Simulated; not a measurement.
## TaRu: a sublattice moved along a line

Method: DFT PBEsol, scalar-relativistic, plane waves, PAW. Settings: plane waves to 420 eV, k-mesh 20×20×20 (Γ-centred), Gaussian smearing 0.15 eV. Spin–orbit coupling is left out, which can shift energies with elements as heavy as these. No spin polarisation. Energies are free energies at this smearing, counted from the undisturbed cell; pressure is positive in compression.

Zero of the scan (relaxed at this level; with this scan's settings it stands at 0.1 GPa; it needn't be the usual structure):

```
Ta Ru
1.0
     3.13981    0.00000    0.00000
     0.00000    3.13981    0.00000
     0.00000    0.00000    3.13981
Ta Ru
1 1
Direct
  0.50000 0.50000 0.50000
  0.00000 0.00000 0.00000
```

Every Ru atom is moved by x along the Cartesian unit vector (0.000, 0.000, 1.000); the cell and all other atoms stay fixed. The cell is metallic on the mesh throughout.

(x (Å), ΔE (meV/cell)): (-0.5000, 713.6), (-0.2500, 169.2), (0.0000, 0.0), (0.1250, 39.3), (0.3125, 273.5), (0.3750, 400.9), (0.4375, 546.5)

By symmetry 0.5000 repeats -0.5000, -0.3750 repeats 0.3750, 0.2500 repeats -0.2500, -0.1250 repeats 0.1250 in energy, with the opposite slope along the path.

Cost: 7 of the runs behind this (PBEsol single point; inputs of 2 atoms) needed 6.8 to 30 s of wall time each (median 28 s), on one thread of Intel Xeon Platinum 8488C (Sapphire Rapids). Launch command: `dft run input.yaml --threads 1 --pin off --max-ram 2560MiB --backend cpu --events-out ev --progress --plain --runs-dir out`. The hosts were shared with other jobs. The program was a development build.
